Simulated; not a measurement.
A plane-wave DFT run (scalar-relativistic PAW potentials unless the input names others): input and command.

```yaml
crystal:
  lattice:
    - [4.621162167, 0.0, 0.0]
    - [-2.3105810835, 4.0020438316, 0.0]
    - [0.0, 0.0, 2.846928835]
  atoms:
    - { symbol: Ti, position: [0.0, 0.0, 0.0] }
    - { symbol: Ti, position: [0.3333333333, 0.6666666667, 0.5] }
    - { symbol: Ti, position: [0.6666666667, 0.3333333333, 0.5] }
basis:
  ecutwfc: 420
kpoints:
  mp_grid: { grid: [12, 12, 14] }
hamiltonian:
  xc: pbe
scf:
  occupations: { method: fermi_dirac, width: 0.15 }
  NELM: 0.3
  max_iter: 50
output:
  forces: true
  eigenvalues: true
  stress: true
```

```bash
dft run input.yaml --threads 1 --pin off --max-ram 3072MiB --backend cpu --events-out ev --progress --plain --runs-dir out
```

Question: Will this input run?

Answer: The program refuses it, because of a keyword of another program (scf.NELM: not typed → 0.3). Without that key it is accepted.

Abridged log:
```
Error: YAML parse error: error: line 18 column 3: unknown field `NELM`, expected one of max_iter, algorithm, n_extra_bands, self_checks, convergence, lower_state_search, omitted_lower_state_checks, lower_solution_reach, mixing, occupations, eigensolver, initial_density, exx
  --> <input>:18:3
   |
16 | scf:
17 |   occupations: { method: fermi_dirac, width: 0.15 }
18 |   NELM: 0.3
   |   ^ unknown field `NELM`, expected one of max_iter, algorithm, n_extra_bands, self_checks, convergence, lower_state_search, omitted_lower_state_checks, lower_solution_reach, mixing, occupations, eigensolver, initial_density, exx
19 |   max_iter: 50
20 | output:
   |
```